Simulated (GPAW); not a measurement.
Runs of GPAW 26.7.0 on SbAs. It takes space group R3m (No. 160, trigonal). Conventional cell: a = 4.065 Å, b = 4.065 Å, c = 11.150 Å, α = 90.00°, β = 90.00°, γ = 120.00°. Sb (site symmetry 3m) is surrounded by 3 As at 2.73 Å. Around As (site symmetry 3m) lie 3 Sb at 2.73 Å. The cell is a database's computed one.

| task | level | potentials or basis | cell | smearing | optimizer | fmax | max steps | convergence | eigensolver | gap on the mesh (eV) | pressure (GPa) | relaxed volume (Å³/atom) | largest force (eV/Å) |
| --- | --- | --- | --- | --- | --- | --- | --- | --- | --- | --- | --- | --- | --- |
| single point | PBE | GPAW PAW data sets (gpaw-data 1.2.1), pw | as given | gaussian 0.05 eV | - | - | - | - | - | none | 1.0 | - | 0.16 |
| single point | LDA | the program's PAW data sets (release 1.2.1) made for this functional, pw | as given | gaussian 0.01 eV | - | - | - | - | - | none | -3.2 | - | 0.01 |
| single point | PBE | GPAW PAW data sets (gpaw-data 1.2.1), pw | as given | gaussian 0.03 eV | - | - | - | - | - | none | 1.0 | - | 0.16 |
| relaxation of cell and atoms | revPBE+D3(BJ) | the program's PAW data sets (release 1.2.1) made for this functional, pw | relaxed | fermi-dirac 0.05 eV | BFGS | 0.05 eV/Å | 60 | density=1e-05 forces=0.0001 | - | none | -0.1 | 24.08 | 0.02 |
| relaxation of cell and atoms | BLYP+D4 | PAW data sets generated in the run's folder for this functional, pw | relaxed | fermi-dirac 0.05 eV | BFGS | 0.02 eV/Å | 100 | density=1e-05 forces=0.0001 | davidson | none | 0.1 | (a) | 0.01 |
| relaxation of cell and atoms | RPBE+D4 | the program's PAW data sets (release 1.2.1) made for this functional, pw | relaxed | fermi-dirac 0.05 eV | FIRE | 0.01 eV/Å | 40 | density=1e-05 forces=0.0001 | - | none | 0.0 | 23.99 | - |
| single point | PBE | GPAW PAW data sets (gpaw-data 1.2.1), pw | as given | gaussian 0.029 eV | - | - | - | - | - | none | 1.0 | - | 0.16 |
| relaxation of cell and atoms | revPBE | the program's PAW data sets (release 1.2.1) made for this functional, pw | relaxed | fermi-dirac 0.05 eV | BFGS | 0.02 eV/Å | 40 | density=1e-05 forces=0.0001 | - | none | 0.0 | (b) | 0.01 |

Alike in all rows: no spin polarisation; k mesh 8 × 8 × 8; cutoff (eV) 600.

Task: Estimate the missing entries.

Result: (a) 26.03; (b) 27.49.

Caveats: the real-space grid changes only in steps as the cell moves (some runs); pairwise dispersion overbinds metals, which lowers pressure and volume (some runs).

A k mesh can miss the band edges, and the runs leave out spin-orbit coupling on As, Sb.

A gap of «none» marks a metal or a gap under the smearing width.

Wall times with 2 atoms in the input: LDA single point, 34 s; PBE single point (3 runs), 36 to 37 s each; revPBE cell relaxation, 4.7 min; revPBE+D3(BJ) cell relaxation, 5.4 min; BLYP+D4 cell relaxation, 5.7 min; RPBE+D4 cell relaxation, 16 min. They ran on one thread of Arm Neoverse V1 or Arm Neoverse V2. The times give a sense of scale, and aren't a controlled comparison. The hosts were shared with other jobs, which can slow a run.
